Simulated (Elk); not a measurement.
AgCl (Chlorargyrite): equation of state with PBEsol

AgCl (Chlorargyrite):

```
Ag Cl
1.0
     0.00000    2.73500    2.73500
     2.73500    0.00000    2.73500
     2.73500    2.73500    0.00000
Ag Cl
1 1
Direct
  0.00000 0.00000 0.00000
  0.50000 0.50000 0.50000
```

```json
{
  "Program": "Elk 11.2.3 (patched build)",
  "Task": "equation of state",
  "Functional": "PBEsol",
  "Potentials or basis": "APW+lo converged",
  "rgkmax": "10",
  "k mesh": "8 × 8 × 8",
  "Occupations": "fermi-dirac, width 0.05 eV",
  "Spin": "no spin polarisation"
}
```

| Quantity | Value |
| --- | --- |
| Equilibrium volume | 20.21 Å³/atom |
| Bulk modulus | 57 GPa |
| Pressure derivative of the bulk modulus | 5.4 |

Energy against volume, from the lowest point:
| volume (Å³/atom) | energy (meV/atom) |
| --- | --- |
| 19.231 | 9.06 |
| 19.640 | 2.78 |
| 20.049 | 0.00 |
| 20.458 | 0.31 |
| 20.868 | 3.33 |
| 21.277 | 8.72 |
| 21.686 | 16.21 |

All runs of the series together: 3.3 min on 2 threads of Arm Neoverse V2 (shared host).
